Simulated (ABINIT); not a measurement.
Crystal: YGa2.

```
Y Ga
1.0
     4.21700    0.00000    0.00000
    -2.10850    3.65203    0.00000
     0.00000    0.00000    4.11100
Y Ga
1 2
Direct
  0.00000 0.00000 0.00000
  0.66667 0.33333 0.50000
  0.33333 0.66667 0.50000
```

| Quantity | Value |
| --- | --- |
| Program | ABINIT 10.8.3 (patched build) |
| Task | single point |
| Functional | PBE |
| Potentials or basis | JTH PAW PBE v2.0 |
| Cutoff | 463 eV |
| k mesh | 7 × 7 × 7 |
| Occupations | fermi-dirac, width 0.05 eV |
| Spin | no spin polarisation |

On this cell: pressure 0.0 GPa; largest force under 0.003 eV/Å; band gap on the k mesh none (metal or under the smearing width).

The same run follows on a disturbed copy (atoms moved at random, drawn with an rms of 0.05 Å):

```xyz
3
Lattice="4.2170 0.0000 0.0000 -2.1085 3.6520 0.0000 0.0000 0.0000 4.1110" Properties=species:S:1:pos:R:3 pbc="T T T"
Y     0.0500    0.0019   -0.0112
Ga    2.1106    1.2410    2.0337
Ga    0.0224    2.4507    2.0610
```

Q: What does the disturbed cell give?

A: The energy (extrapolated to zero smearing) moves by +2.0 meV/atom; pressure 0.0 GPa; largest force 0.290 eV/Å; band gap on the k mesh none (metal or under the smearing width).

Forces in eV/Å, atoms in the order of the input:
```
Y   -0.163  0.076  0.013
Ga   0.269 -0.109 -0.007
Ga  -0.106  0.033 -0.007
```

Stress tensor (GPa, compression positive):
```
 0.16 -0.34 -0.01
-0.34 -0.10  0.00
-0.01  0.00 -0.06
```

Of two timed runs behind this (PBE single point; inputs of 3 atoms), the shorter took 54 s of wall time and the longer 6.8 min, on one thread of Arm Neoverse N1. Launch command: `abinit run.abi > log 2>&1`. The hosts were shared with other jobs.
